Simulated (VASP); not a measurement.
HfTe2:

```
Hf Te
1.0
     3.99240    0.00000    0.00000
    -1.99620    3.45752    0.00000
     0.00000    0.00000    7.03236
Hf Te
1 2
Direct
  0.00000 0.00000 0.00000
  0.33333 0.66667 0.24730
  0.66667 0.33333 0.75270
```

The cell is a database's computed one.

| Item | Value |
| --- | --- |
| Program | VASP 6.6.1 |
| Task | relaxation of cell and atoms |
| Functional | PBEsol |
| Potentials or basis | VASP PAW PBE potentials, release 64 (Hf_pv, Te) |
| Cutoff | 600 eV |
| k mesh | 12 × 12 × 5 |
| Occupations | methfessel-paxton, width 0.1 eV |
| Spin | no spin polarisation |

At the start: pressure -2.0 GPa; volume 32.36 Å³/atom.

Question: How do energy, volume and symmetry change on relaxing?

Answer: Over 26 steps the energy falls by 25.2 meV/atom and the volume is 28.66 Å³/atom (-11.4 %); space group P-3m1 (No. 164, to 0.05 Å).

Step by step:
| step | energy change (eV) | largest force (eV/Å) | pressure (GPa) | volume (Å³) |
| --- | --- | --- | --- | --- |
| 1 | 0.0000 | 0.0320 | -2.05 | 97.07 |
| 2 | -0.0139 | 0.6195 | 1.73 | 91.38 |
| 3 | -0.0248 | 0.3475 | 0.14 | 93.58 |
| 4 | -0.0380 | 0.2528 | 0.01 | 92.77 |
| 5 | -0.0462 | 0.0456 | -0.18 | 91.24 |
| 6 | -0.0466 | 0.0961 | -0.16 | 91.58 |
| 7 | -0.0466 | 0.0865 | -0.16 | 91.51 |
| 8 | -0.0498 | 0.1121 | -0.01 | 90.83 |
| 9 | -0.0566 | 0.1917 | 0.63 | 88.79 |
| 10 | -0.0560 | 0.3495 | 2.02 | 84.77 |
| 11 | -0.0583 | 0.2844 | 1.38 | 86.61 |
| 12 | -0.0588 | 0.2796 | 1.35 | 86.55 |
| 13 | -0.0604 | 0.2649 | 1.29 | 86.38 |
| 14 | -0.0633 | 0.2349 | 1.21 | 86.02 |
| 15 | -0.0682 | 0.1724 | 1.05 | 85.31 |
| 16 | -0.0711 | 0.0321 | 0.87 | 83.89 |
| 17 | -0.0714 | 0.0688 | 0.91 | 84.23 |
| 18 | -0.0728 | 0.0446 | 0.67 | 84.61 |
| 19 | -0.0745 | 0.0222 | 0.06 | 85.66 |
| 20 | -0.0745 | 0.0247 | 0.03 | 85.70 |
| 21 | -0.0747 | 0.0198 | 0.04 | 85.73 |
| 22 | -0.0753 | 0.0043 | 0.04 | 85.80 |
| 23 | -0.0757 | 0.0257 | 0.06 | 85.94 |
| 24 | -0.0757 | 0.0238 | 0.05 | 85.94 |
| 25 | -0.0757 | 0.0225 | 0.05 | 85.93 |
| 26 | -0.0757 | 0.0098 | -0.02 | 85.99 |

Final structure:
```
Hf Te
1.0
     3.87427    0.00000    0.00000
    -1.93714    3.35522    0.00000
     0.00000    0.00000    6.61543
Hf Te
1 2
Direct
  0.00000 0.00000 0.00000
  0.33333 0.66667 0.26935
  0.66667 0.33333 0.73065
```

Caveat: the PAW data sets were made with another functional, which shifts forces and pressure a little; this functional lacks dispersion, which binds the layers, so the pressure and a relaxed spacing across them are unreliable.

Cost: the PBEsol cell relaxation behind this (3 atoms in its input) needed 13 min (wall time) on one MPI rank of Intel Xeon Platinum 8488C (Sapphire Rapids). Launch command: `mpirun -np 1 vasp_std > vasp.out`. The host was shared, so the time is rough.
